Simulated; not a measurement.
**Strain and field gradients in Zr3N4**

Cell: a COD entry whose atoms were relaxed with PBE, the cell held.

```
Zr N
1.0
    -3.37000    3.37000    3.37000
     3.37000   -3.37000    3.37000
     3.37000    3.37000   -3.37000
Zr N
6 8
Direct
  0.25000 0.62500 0.37500
  0.37500 0.25000 0.62500
  0.75000 0.87500 0.12500
  0.12500 0.75000 0.87500
  0.62500 0.37500 0.25000
  0.87500 0.12500 0.75000
  0.13742 0.13742 0.13742
  0.86258 0.50000 0.00000
  0.50000 0.00000 0.36258
  0.00000 0.86258 0.50000
  0.36258 0.50000 0.00000
  0.63742 0.63742 0.63742
  0.00000 0.36258 0.50000
  0.50000 0.00000 0.86258
```

Atoms are numbered from 1 in the order listed; like atoms form one site, named after its first atom.

The numbers come from a DFT calculation (PBE, plane waves and PAW, scalar-relativistic, 420 eV cutoff, Γ-centred 6×6×6 k-points, Fermi–Dirac smearing 0.02 eV).

The cell is stretched along z (the third Cartesian axis of the run's cell), x and y held, and the ions relax again each time.

1 of the 2 sets of like atoms is followed.

| strain along z (%) | N: V along z (10²¹ V/m²) |
| --- | --- |
| -3 | ? |
| -2 | -0.40 |
| -1 | -0.20 |
| 0 | 0.00 |
| +1 | 0.19 |
| +2 | 0.39 |
| +3 | 0.57 |

(1) Estimate the row at -3 % from the others.

Results:

(1) N: -0.59. Worked for N: a straight line through the other 6 rows has a slope of 0.194 × 10²¹ V/m² per per cent of strain and gives -0.59 at -3 %, against -0.59 from the run, so the response is nearly linear here.

Without spin–orbit coupling (the program notes it for Zr) the gradients can shift by some per cent, and by up to a factor of two, as the program warns. With a gap of 0.7 eV on this mesh, small gradients can still move by 0.1 × 10²¹ V/m² or more as the k-mesh gets denser.

Cost: 7 timed runs behind this (inputs of 14 atoms) took 18 to 39 s of wall time each (median 33 s), on 4 threads of Intel Xeon Platinum 8259CL (Skylake/Cascade Lake). Launch command: `dft run input.yaml --threads 4 --pin off --max-ram 8192MiB --backend cpu --events-out ev --progress --plain --runs-dir out`. The hosts were shared, so the times are rough. The program was a development build.
